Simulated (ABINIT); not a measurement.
HfS2:

```xyz
3
Lattice="3.6397 0.0000 0.0000 -1.8198 3.1520 0.0000 0.0000 0.0000 6.0556" Properties=species:S:1:pos:R:3 pbc="T T T"
Hf    0.0000    0.0000    0.0000
S     0.0000    2.1014    1.4294
S     1.8198    1.0507    4.6262
```

The cell is a database's computed one.

Base run:

* Program: ABINIT 10.8.3 (patched build)
* Functional: PBEsol
* Potentials or basis: JTH PAW PBE v2.0
* Cutoff: 544 eV
* k mesh: 8 × 8 × 5
* Occupations: fermi-dirac, width 0.05 eV
* Spin: no spin polarisation

Its results: band gap on the k mesh 1.13 eV, indirect (least direct gap 1.85 eV); pressure -1.7 GPa; largest force 0.047 eV/Å.

Task: The run is repeated on the same cell with these changes: k mesh from 8 × 8 × 5 to 3 × 3 × 2. What comes out?

Result: Band gap on the k mesh 1.26 eV, indirect (least direct gap 1.91 eV); pressure -0.9 GPa; largest force 0.189 eV/Å.

Caveats: some runs use coarse meshes; the PAW data sets were made with another functional, which shifts forces and pressure a little; spin-orbit coupling is left out, which moves the levels of the heavy elements; this functional lacks dispersion, which binds the layers, so the pressure and a relaxed spacing across them are unreliable; an odd mesh through Γ misses points on the zone boundary, where band edges often lie (some runs).

Wall times with 3 atoms in the input: PBEsol single point, 14 s; PBEsol band structure, 91 s. They ran on one thread of Arm Neoverse V2. Launch command: `abinit run.abi > log 2>&1`. The times give a sense of scale, and aren't a controlled comparison. The hosts were shared with other jobs, which can slow a run.
